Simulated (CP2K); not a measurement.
## Ti2Ag under changes of volume

One of the cells (17.095 Å³/atom); the others are scaled copies at fixed shape and fractional positions:

```xyz
3
Lattice="6.2681 0.0000 0.0000 4.8841 3.9287 0.0000 -5.5761 -1.9643 2.0827" Properties=species:S:1:pos:R:3 pbc="T T T"
Ag    0.0000    0.0000    0.0000
Ti    7.4888    2.6381    0.0000
Ti    3.6634    1.2905    0.0000
```

The cell comes from a database or a generator and needn't be the stable form of this composition.

```yaml
Program: CP2K 2026.2
Functional: PBEsol
Potentials_or_basis: POTENTIAL_UZH Ag GTH-PBE-q11, Ti GTH-PBE-q12; TZVP-MOLOPT-PBE-GTH basis
Density_cutoff: 6123 eV
k_mesh: 13 × 13 × 13
Occupations: fermi-dirac, width 0.05 eV
Spin: no spin polarisation
```

```csv
volume (Å³/atom),energy over the lowest point (meV/atom),pressure (GPa),largest force (eV/Å)
16.070,9.46,5.2,0.110
16.412,1.71,2.2,0.068
16.753,0.00,-0.5,0.027
17.095,3.72,-2.9,0.015
17.437,12.21,-5.1,0.072
17.779,25.17,-7.0,0.114
18.121,?,?,?
```

**Question.** What does the run at 18.121 Å³/atom give?

**Answer.** Energy over the lowest point 42.06 meV/atom; pressure -8.7 GPa; largest force 0.155 eV/Å.

Worked out: A Birch-Murnaghan fit of order 3 (a polynomial in V^(-2/3)) to the other rows has its minimum at 16.69 Å³/atom with B0 = V·E''(V) = 126 GPa and B' = 4.2 at fixed shape and positions, which overstates the stiffness. It gives 42.01 meV/atom at 18.121 Å³/atom, against the run's 42.06, and -dE/dV = -8.8 GPa, against -8.7.

Energies are extrapolated to zero smearing.

Caveats: the potentials were made for another functional, which shifts forces and pressure; the basis of atomic orbitals isn't converged, which shifts pressures, moduli and gaps.

Time and hardware: 7 timed runs behind this (PBEsol single point; inputs of 3 atoms) needed 5.9 to 7.9 min of wall time each (median 6.4 min), on one thread of Arm Neoverse V2. Launch command: `OMP_NUM_THREADS=1 cp2k.psmp -i ti2ag_eos.inp -o ti2ag_eos.out`. The hosts were shared, so the times are rough.
